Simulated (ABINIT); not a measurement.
The system is CaSi2.

```
Ca Si
1.0
     3.85000    0.00000    0.00000
    -1.92500    3.33420    0.00000
     0.00000    0.00000    5.20000
Ca Si
1 2
Direct
  0.00000 0.00000 0.00000
  0.66667 0.33333 0.60000
  0.33333 0.66667 0.40000
```

Measurements of this composition are mostly on another form, of space group No. 166.

Base run:

| Item | Value |
| --- | --- |
| Program | ABINIT 10.8.3 (patched build) |
| Functional | PBE |
| Potentials or basis | JTH PAW PBE v2.0 |
| Cutoff | 517 eV |
| k mesh | 8 × 8 × 5 |
| Occupations | fermi-dirac, width 0.05 eV |
| Spin | no spin polarisation |

Its results: band gap on the k mesh none (metal or under the smearing width); pressure -1.3 GPa; largest force 0.858 eV/Å.

Question: The run is repeated on the same cell with these changes: functional from PBE to rPW86PBE. What comes out?

Answer: Band gap on the k mesh none (metal or under the smearing width); pressure 0.4 GPa; largest force 0.763 eV/Å.

Caveats: the PAW data sets were made with another functional, which shifts forces and pressure a little (some runs).

Wall-clock times with 3 atoms in the input: PBE single point, 47 s on one thread of Arm Neoverse V1; rPW86PBE band structure, 3.1 min on one thread of Arm Neoverse V2. Launch command: `abinit run.abi > log 2>&1`. Each time covers all that its run computed. The hosts were shared, so the times are rough.
